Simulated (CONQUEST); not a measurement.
CdTe under changes of volume

One of the cells (32.922 Å³/atom); the others are scaled copies at fixed shape and fractional positions:

```xyz
4
Lattice="4.5326 0.0000 0.0000 0.0000 4.5326 0.0000 0.0000 0.0000 6.4100" Properties=species:S:1:pos:R:3 pbc="T T T"
Te    0.0000    2.2663    1.6025
Te    2.2663    0.0000    4.8075
Cd    0.0000    0.0000    0.0000
Cd    2.2663    2.2663    3.2050
```

- Program: CONQUEST 1.3
- Functional: PBEsol
- Potentials or basis: PseudoDojo NC PBEsol, DZP, grid of 48 × 48 × 60 points
- k mesh: 6 × 6 × 4
- Occupations: fermi-dirac, width 0.05 eV
- Spin: no spin polarisation

```tsv
volume (Å³/atom)	energy over the lowest point (meV/atom)	pressure (GPa)	gap on the mesh (eV)
30.947	61.53	6.0	1.21
31.605	39.82	4.6	1.13
32.263	23.33	3.4	1.06
32.922	11.58	2.3	0.99
33.580	4.09	1.4	0.92
34.239	?	?	?
34.897	0.00	-0.4	0.79
```

Problem. What does the run at 34.239 Å³/atom give?

Solution. Energy over the lowest point 0.29 meV/atom; pressure 0.5 GPa; gap on the mesh 0.85 eV.

Worked out: A Birch-Murnaghan fit of order 3 (a polynomial in V^(-2/3)) to the other rows has its minimum at 34.64 Å³/atom with B0 = V·E''(V) = 41 GPa and B' = 4.8. It gives 0.34 meV/atom at 34.239 Å³/atom, against the run's 0.29, and -dE/dV = 0.5 GPa, against 0.5. A straight line through the other rows of the gap, of slope -3.48 eV per unit of ln V, gives 0.85 eV, against the run's 0.85.

Energies are extrapolated to zero smearing.

Caveats: spin-orbit coupling is left out, which moves the levels of the heavy elements; the basis of atomic orbitals isn't converged, which shifts pressures, moduli and gaps; the run breaks the cell's symmetry a little (some runs).

A mesh can miss the band edges.

Timing: 7 timed runs behind this (PBEsol equation of state) took 27 to 30 s of wall time each (median 29 s), on one thread of AMD EPYC 9R45 (Zen 5). Launch command: `OMP_NUM_THREADS=1 Conquest`. The hosts were shared, so the times are rough.
